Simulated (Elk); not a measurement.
Two Elk runs on Ga. All numbers below come from Elk 11.2.3 with local patches, DFT, LDA (Perdew-Wang), all-electron APW+lo, Dirac cores, scalar-relativistic bands.

Command: `OMP_NUM_THREADS=1 elk` The run took 11 s on 1 thread of Arm Neoverse N1, with other jobs on the host, peak memory 0.06 GiB.

```
tasks
  0
  110
  115

xctype
  3

rgkmax
  6

gmaxvr
  16

lmaxapw
  10

lmaxo
  8

lmaxi
  2

nrmtscf
  1.5

nempty
  6

epspot
  1e-07

epsengy
  1e-05

maxscl
  100

swidth
  0.0005

stype
  3

lradstp
  4

mixtype
  3

hmaxvr
  6

tforce
  .true.

sppath
  './'

avec
  -2.61613442733 2.61613442733 4.36758006369
  2.61613442733 -2.61613442733 4.36758006369
  2.61613442733 2.61613442733 -4.36758006369

atoms
  1
  'Ga.in'
  1
  0.000000000000 0.000000000000 0.000000000000   0.000 0.000 0.000

ngridk
  9 9 9
```

Muffin-tin radii in the species files: Ga 2.40 bohr.

This run converged; total energy -1941.3128 Ha, charge error 0.0008 e; sphere charges Ga 29.62 e; gap none; Ga core levels 1s 10203.2, 2s 1255.0, 2p1/2 1111.7, 2p3/2 1084.2, 3s 142.9, 3p1/2 96.6, 3p3/2 92.9 eV below the Fermi level; 16 SCF iterations.

A second input differs as follows:

```diff
@@ -35,5 +35,5 @@
 
 maxscl
-  100
+  50
 
 swidth
@@ -70,5 +70,5 @@
 
 ngridk
-  9 9 9
+  1 1 1
```

Question: What is wrong with it, and what happens?

Answer: The fault: one k-point for a small cell. The run converged; total energy -1941.1976 Ha, charge error 0.0009 e; sphere charges Ga 29.81 e; gap none; Ga core levels 1s 10215.6, 2s 1267.6, 2p1/2 1124.3, 2p3/2 1096.7, 3s 155.3, 3p1/2 109.0, 3p3/2 105.3 eV below the Fermi level; 23 SCF iterations. Such numbers aren't properties of the crystal.
